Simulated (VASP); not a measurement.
Set up this calculation in VASP 6.6.1, as the native input.

```yaml
Task: single point
Functional: PBE
Potentials_or_basis: VASP PAW PBE potentials, release 64 (Li_sv, H, N)
Cutoff: 520 eV
k_mesh: 6 × 6 × 6
Occupations: fermi-dirac, width 0.02 eV
Spin: no spin polarisation
Dipole_correction: no
Further_INCAR_settings: LREAL = Auto; ALGO = Fast; EDIFF = 1e-06; NBANDS = 34
```

The structure of LiH2N lies in POSCAR:

```
LiH2N
1.0
    0.0000000000      3.4544300000      5.3633600000
    3.4259010000      0.0000000000      5.3633600000
    3.4259010000      3.4544300000      0.0000000000
Li H N
4 8 4
Direct
    0.6179311433      0.6179311433      0.3820688567
    0.3820688567      0.3820688567      0.6179311433
    0.6320688567      0.6320688567      0.8679311433
    0.8679311433      0.8679311433      0.6320688567
    0.6891216682      0.2259783105      0.9655104109
    0.2259783105      0.6891216682      0.1193896103
    0.1193896103      0.9655104109      0.2259783105
    0.9655104109      0.1193896103      0.6891216682
    0.5608783318      0.0240216895      0.2844895891
    0.0240216895      0.5608783318      0.1306103897
    0.1306103897      0.2844895891      0.0240216895
    0.2844895891      0.1306103897      0.5608783318
    0.7338300975      0.2661699025      0.7338300975
    0.2661699025      0.7338300975      0.2661699025
    0.5161699025      0.9838300975      0.5161699025
    0.9838300975      0.5161699025      0.9838300975
```

Measurements of this composition are mostly on another form, of space group No. 82.

The cell isn't the ideal one: ions relaxed at fixed cell.

These files were run (other wordings do the same):

INCAR

```
SYSTEM = LiH2N
ALGO = Fast
EDIFF = 1E-6
ENCUT = 520
GGA = PE
ISIF = 2
ISMEAR = -1
LASPH = .True.
LCHARG = .False.
LREAL = Auto
LWAVE = .False.
NBANDS = 34
NELM = 100
PREC = Accurate
SIGMA = 0.02
```

KPOINTS

```
k-points
0
Gamma
  6 6 6
  0 0 0
```

Potentials or basis: VASP PAW PBE potentials, release 64 (Li_sv, H, N).

Launch:

```sh
$ cat potpaw_PBE.64/Li_sv/POTCAR potpaw_PBE.64/H/POTCAR potpaw_PBE.64/N/POTCAR > POTCAR
$ mpirun -np 1 vasp_std > vasp.out
```

Results of the run:

The largest force is 0.020 eV/Å and the band gap on the k mesh is 3.36 eV, indirect (least direct gap 3.38 eV).

Wall time 13 min on 1 thread of Intel(R) Xeon(R) Platinum 8375C CPU @ 2.90GHz (Ice Lake), with other jobs on the host, peak memory 0.34 GiB.
